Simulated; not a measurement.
# Compressing CdAu

Method: DFT PBEsol, scalar-relativistic, plane waves, PAW. (420 eV cutoff, 12×12×12 k-mesh, Gaussian smearing of 0.10 eV, no spin polarisation)

The relaxed crystal:

```xyz
2
Lattice="3.3174 0.0000 0.0000 0.0000 3.3174 0.0000 0.0000 0.0000 3.3174" Properties=species:S:1:pos:R:3 pbc="T T T"
Cd    1.6587    1.6587    1.6587
Au    0.0000    0.0000    0.0000
```

Cell and atoms are relaxed at each pressure within the symmetry of the start, at zero temperature, so transitions that lower the symmetry aren't seen. The k-mesh given is that at zero pressure and may differ at others. a, b and c are the lengths of the cell vectors above.

Spin–orbit coupling is left out, which can shift energies with elements as heavy as these.

| P (GPa) | V (Å³/atom) | V/V0 | a (Å) | b (Å) | c (Å) |
| --- | --- | --- | --- | --- | --- |
| -2 | 18.59 | 1.018 | 3.338 | 3.338 | 3.338 |
| 0 | 18.25 | 1.000 | 3.317 | 3.317 | 3.317 |
| 2 | 17.96 | 0.984 | 3.300 | 3.300 | 3.300 |
| 5 | 17.57 | 0.963 | 3.275 | 3.275 | 3.275 |
| 10 | 17.02 | 0.932 | 3.241 | 3.241 | 3.241 |
| 20 | 16.17 | 0.886 | 3.186 | 3.186 | 3.186 |
| 40 | 14.99 | 0.821 | 3.107 | 3.107 | 3.107 |

Q: What bulk modulus and pressure derivative fit these points?

A: A third-order Birch–Murnaghan fit gives B0 = 118 GPa and B0' = 5.5.

Timing: 7 of the runs behind this (inputs of 2 atoms) took 14 to 20 s of wall time each (median 15 s), on one thread of Arm Neoverse V1. For example: PBEsol cell relaxation, 20 s. Launch command: `dft run input.yaml --threads 1 --pin off --max-ram 2560MiB --backend cpu --events-out ev --progress --plain --runs-dir out`. The hosts were shared with other jobs. The program was a development build.
